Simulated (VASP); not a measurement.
**ZrSiS: relaxation of cell and atoms with PBE**

Crystal: ZrSiS.

```
Zr Si S
1.0
     3.54400    0.00000    0.00000
     0.00000    3.54400    0.00000
     0.00000    0.00000    8.05500
Zr Si S
2 2 2
Direct
  0.00000 0.50000 0.27250
  0.50000 0.00000 0.72750
  0.00000 0.00000 0.00000
  0.50000 0.50000 0.00000
  0.00000 0.50000 0.62200
  0.50000 0.00000 0.37800
```

```yaml
Program: VASP 6.6.1
Task: relaxation of cell and atoms
Functional: PBE
Potentials_or_basis: VASP PAW PBE potentials, release 64 (Zr_sv, Si, S)
Cutoff: 600 eV
k_mesh: 10 × 10 × 6
Occupations: methfessel-paxton, width 0.1 eV
Spin: no spin polarisation
Further_INCAR_settings: ALGO = Normal; EDIFF = 1e-06; IBRION = 2; EDIFFG = -0.01; NSW = 90; ISIF = 3
```

```
Relaxed volume                         : 17.13 Å³/atom
Relaxed cell                           : a = 3.551 Å, b = 3.551 Å, c = 8.151 Å, α = 90.00°, β = 90.00°, γ = 90.00°
Space group after relaxing (to 0.05 Å) : P4/nmm (No. 129)
Energy gained by relaxing              : 3.1 meV/atom
Ionic steps                            : 9
Pressure after relaxing                : 0.0 GPa
Largest force after relaxing           : 0.004 eV/Å
Band gap on the k mesh                 : none (metal or under the smearing width)
```

Forces on the atoms (eV/Å):
```
Zr   0.000  0.000  0.004
Zr   0.000  0.000 -0.004
Si   0.000  0.000  0.000
Si   0.000  0.000  0.000
S    0.000  0.000  0.001
S    0.000  0.000 -0.001
```

Step by step:
| step | energy change (eV) | largest force (eV/Å) | pressure (GPa) | volume (Å³) |
| --- | --- | --- | --- | --- |
| 1 | 0.0000 | 0.3084 | 1.90 | 101.17 |
| 2 | -0.0069 | 0.1387 | -1.84 | 104.13 |
| 3 | -0.0132 | 0.2051 | -0.36 | 102.90 |
| 4 | -0.0172 | 0.0591 | -0.09 | 102.76 |
| 5 | -0.0178 | 0.0458 | 0.07 | 102.68 |
| 6 | -0.0185 | 0.0310 | 0.00 | 102.75 |
| 7 | -0.0185 | 0.0296 | 0.00 | 102.76 |
| 8 | -0.0186 | 0.0192 | 0.01 | 102.77 |
| 9 | -0.0187 | 0.0042 | 0.03 | 102.78 |

Final structure:
```
Zr Si S
1.0
     3.55109    0.00000    0.00000
     0.00000    3.55109    0.00000
     0.00000    0.00000    8.15079
Zr Si S
2 2 2
Cartesian
  0.0000 1.7755 2.1907
  1.7755 0.0000 5.9601
  0.0000 0.0000 0.0000
  1.7755 1.7755 0.0000
  3.5511 1.7755 5.0694
  1.7755 0.0000 3.0814
```

Levels at points of the mesh, in eV from the Fermi level:
```tsv
k point	band 20	band 21	band 22	band 23	band 24	band 25
(0.00, 0.00, 0.00)	-2.26	-2.26	-1.39	0.16	0.68	1.19
(0.50, 0.00, 0.00)	-2.02	-0.70	-0.70	0.57	0.57	2.11
(0.50, 0.50, 0.00)	-3.95	-2.28	-2.28	2.73	2.73	2.86
(0.00, 0.00, 0.50)	-2.54	-2.18	-2.18	1.08	1.09	1.29
(0.50, 0.00, 0.50)	-2.08	-0.49	-0.49	0.61	0.61	1.73
(0.50, 0.50, 0.50)	-3.75	-2.27	-2.27	1.07	1.07	2.88
```

It took 8.8 min on 2 MPI ranks on Intel(R) Xeon(R) Platinum 8488C (Sapphire Rapids), with other jobs on the host, peak memory 0.39 GiB a rank.

PBE usually gives volumes a little too large and moduli too small. Zero-point motion and thermal expansion aren't in these numbers.
